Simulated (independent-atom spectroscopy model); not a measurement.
**Data sheet for KAsF₆ from an independent-atom model**

Density 3.34 g/cm³ (from a cell in the Crystallography Open Database); formula mass 228 g/mol; mass fractions K 17.1 %, As 32.9 %, F 50.0 %.

**Electron-excited X-ray lines.** Simulated for a thin foil from relativistic binary-encounter-Bethe cross sections with tabulated yields, Coster-Kronig feeding and branching; no absorption or detector response. Only a fixed set of main lines is modelled (Kα, Kβ; from Sc Lℓ, Lη, Lα, Lβ1-4,6,15, Lγ1-3; from Gd Mα and Mβ, which are rough), and Siegbahn partners within 80 eV are merged at their weighted mean. Lines under 0.5 % are left out.

Conditions: 80 keV beam, spectrum up to 10 keV.

```tsv
energy (keV)	assignment	relative intensity
0.677	F Kα1,2	100.0
1.120	As Lℓ	1.3
1.282	As Lα1,2	27.4
1.317	As Lβ1	11.6
1.384	As Lβ3,4	1.6
3.313	K Kα1,2	26.0
3.590	K Kβ1,3	3.0
```

**X-ray fluorescence.** Calculated with the Sherman equation for a thick sample under monochromatic light: primary fluorescence only, ideal detector. Only a fixed set of main lines is modelled (Kα, Kβ; from Sc Lℓ, Lη, Lα, Lβ1-4,6,15, Lγ1-3; from Gd Mα and Mβ, which are rough), and Siegbahn partners within 80 eV are merged at their weighted mean. Lines under 1 keV or 0.3 % are left out.

Conditions: 17.479 keV photons, incidence 45°, take-off 45° from the surface.

```
energy (keV)  assignment  relative intensity  depth (μm)
       3.313     K Kα1,2                0.41         4.9
      10.532    As Kα1,2               100.0          41
      11.724    As Kβ1,3                16.9          47
      11.864      As Kβ2                0.63          48
```

The depth is the 1/e sampling depth of each line in this geometry.

**Photoelectron survey.** Simulated without chemical shifts from Dirac-Slater cross sections, dipole angular factors and TPP-2M paths; analyser transmission is flat. The TPP-2M gap parameter is set to 0, which shortens the paths if the solid is an insulator. Listed are full shells bound by more than 14 eV, with kinetic energy above 150 eV and area above 1 % of the strongest (a doublet is listed only if both partners pass the cuts on binding and kinetic energy, and then whole if its stronger partner passes 1 %); Auger lines and the 2s levels of N, O and F are left out, and shallow levels are bands in real solids.

Conditions: photon energy 1486.7 eV, 54.7° between source and analyser.

| binding energy (eV) | assignment | relative intensity |
| --- | --- | --- |
| 18.3 | K 3p | 2.2 |
| 34.8 | K 3s | 1.7 |
| 41.7 | As 3d | 10.7 |
| 141.2 | As 3p3/2 | 15.0 |
| 146.2 | As 3p1/2 | 7.8 |
| 204.7 | As 3s | 7.2 |
| 294.6 | K 2p3/2 | 13.3 |
| 297.3 | K 2p1/2 | 6.8 |
| 378.6 | K 2s | 11.2 |
| 685.4 | F 1s | 100.0 |

**Core-loss edges.** Calculated core-loss signals from Born partial cross sections, each subshell integrated from its own tabulated edge; fine structure, white lines and giant resonances are missing. Listed are K, p, d and f edges from 35 to 3200 eV; where a pair is split by more than 0.35 of the window only the lower edge is given, and overlap of windows is ignored.

Conditions: 200 keV beam, collection semi-angle 20 mrad, window 200 eV.

```
edge (eV)  assignment  relative intensity  cross section (b)
       42     As M4,5               100.0             290000
      141     As M2,3                 7.3              21000
      295      K L2,3                10.6              30700
      685         F K                 3.5               1680
     1324     As L2,3                0.44               1270
```
